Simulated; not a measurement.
**Calculated ¹⁷O NMR of the central transition for Si3Bi4O12**

Cell: a computed structure from the Materials Project (it need not be an observed phase).

Space group I-43d (No. 220); a = 10.2679 Å.

| site | Wyckoff | site symmetry | x | y | z |
| --- | --- | --- | --- | --- | --- |
| Si | 12a | -4.. | 0.0000 | 0.2500 | 0.3750 |
| Bi | 16c | .3. | 0.9183 | 0.4183 | 0.0817 |
| O | 48e | 1 | 0.1312 | 0.2882 | 0.0601 |

One atom of each set is listed; the run and its k-mesh use a cell of 38 atoms with edges of 8.89, 8.89, 8.89 Å.

Computed with an electronic-structure code: DFT, PBE, plane waves and PAW, scalar-relativistic, 420 eV cutoff, Γ-centred 3×3×3 k-points, Fermi–Dirac smearing 0.02 eV.

¹⁷O has I = 5/2 and Q = -25.58 mb (Pyykkö 2018); at 21.1 T its Larmor frequency is ν₀ = 121.8 MHz. Only the quadrupole interaction is simulated: positions count from each site's isotropic chemical shift, and J coupling is left out, as are shift anisotropy and dipolar coupling, which fast spinning averages.

Q: Simulate the second-order pattern (fast magic-angle spinning, Gaussian broadening 0.08 kHz) of site O (1 Si at 1.63 Å, 1 Bi at 2.19 Å, angle 138°; also 1 Bi at 2.57 Å).

A: The calculation gives C_Q = -4.01 MHz and η = 0.85, so ν_Q = 0.601 MHz and the centre of gravity lies at -8.04 ppm (-0.980 kHz).

```csv
offset (kHz),height
-2.321,0
-2.216,4
-2.110,11
-2.004,19
-1.898,21
-1.792,22
-1.686,24
-1.580,26
-1.474,28
-1.368,32
-1.262,49
-1.156,100
-1.050,97
-0.944,93
-0.838,67
-0.732,54
-0.626,47
-0.520,42
-0.414,38
-0.308,35
-0.202,33
-0.096,30
0.010,11
0.116,0
```

At this cell the principal stresses reach 5 GPa in size with PBE, which can matter for small gradients. Without spin–orbit coupling the gradients at and beside Bi can be off by some per cent, at some sites by more.

The run took 64 s of wall time (64 s of CPU time) and 1.2 GiB at its peak, on 1 thread of Intel Xeon Platinum 8259CL CPU @ 2.50GHz (Skylake/Cascade Lake) (x86_64; 36 cores open to the job, memory cap 2.5 GiB, no GPU), a shared host with a load of 0.5 a core.
